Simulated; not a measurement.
A surface is cut from this relaxed crystal of ZnO:

```
Zn O
1.0
     0.00000    2.27437    2.27437
     2.27437    0.00000    2.27437
     2.27437    2.27437    0.00000
Zn O
1 1
Cartesian
  0.0000 0.0000 0.0000
  3.4116 3.4116 3.4116
```

Miller indices refer to the conventional cell of F-43m (No. 216), a = 4.549 Å, b = 4.549 Å, c = 4.549 Å, α = 90.00°, β = 90.00°, γ = 90.00°. The bulk's gap is 0.60 eV.

The (100) slab of 10 planes, 10.2 Å thick with 15 Å of vacuum as cut; outer planes Zn (top) and O (bottom).

All numbers below come from DFT PBEsol, scalar-relativistic, plane waves, PAW. Plane waves to 420 eV, a k mesh through Γ of 11×11×1 on the computed 10-atom cell and Gaussian smearing (0.05 eV); no spin polarisation. A dipole correction removes the field between periodic images along c.

This cut of an insulator is polar or leaves open shells, so the slab is metallic here; real surfaces compensate by reconstruction or adsorbates.

With the atoms at the bulk's places:

```json
{"Surface energy (mean of both faces)": "3.63 J/m²", "Gap of the slab on the mesh": "none (metal or semimetal)", "Work function": "4.54 eV (top), 9.01 eV (bottom)", "Dipole of the slab along +c, per cell": "0.26 e·Å"}
```

Task: What changes when all atoms relax within this surface cell and its symmetry?

Result: The energy falls by 0.300 J/m² a face, and the largest move is 0.26 Å.

* Surface energy (mean of both faces): 3.33 J/m²
* Gap of the slab on the mesh: none (metal or semimetal)
* Work function: 4.42 eV (top), 7.89 eV (bottom)
* Dipole of the slab along +c, per cell: 0.20 e·Å

```csv
plane (bottom to top),atoms,"spacing to next, bulk (Å)",relaxed (Å),change (%)
1,O,1.137,0.775,-31.9
2,Zn,1.137,1.259,+10.7
3,O,1.137,1.051,-7.6
4,Zn,1.137,1.207,+6.2
5,O,1.137,1.069,-6.0
6,Zn,1.137,1.210,+6.4
7,O,1.137,1.069,-6.0
8,Zn,1.137,1.229,+8.1
9,O,1.137,1.075,-5.5
10,Zn,,,
```

Spin polarisation was left out, and a magnetic state may lie lower. Gaps are read on the k points sampled, so a band crossing between them can be missed.

The reference crystal is the zinc-blende form of ZnO, which isn't its usual structure.

Wall times, where recorded: PBEsol cell relaxation (2 atoms), 16 s on 2 threads of Arm Neoverse V1; PBEsol single point (2 runs, 2 to 10 atoms), 4.8 to 75 s each on one thread (processor not recorded); PBEsol relaxation (10 atoms), 7.2 min on one thread (processor not recorded). The times give a sense of scale, and aren't a controlled comparison. Some hosts were shared, so the times are rough. The program was a development build.
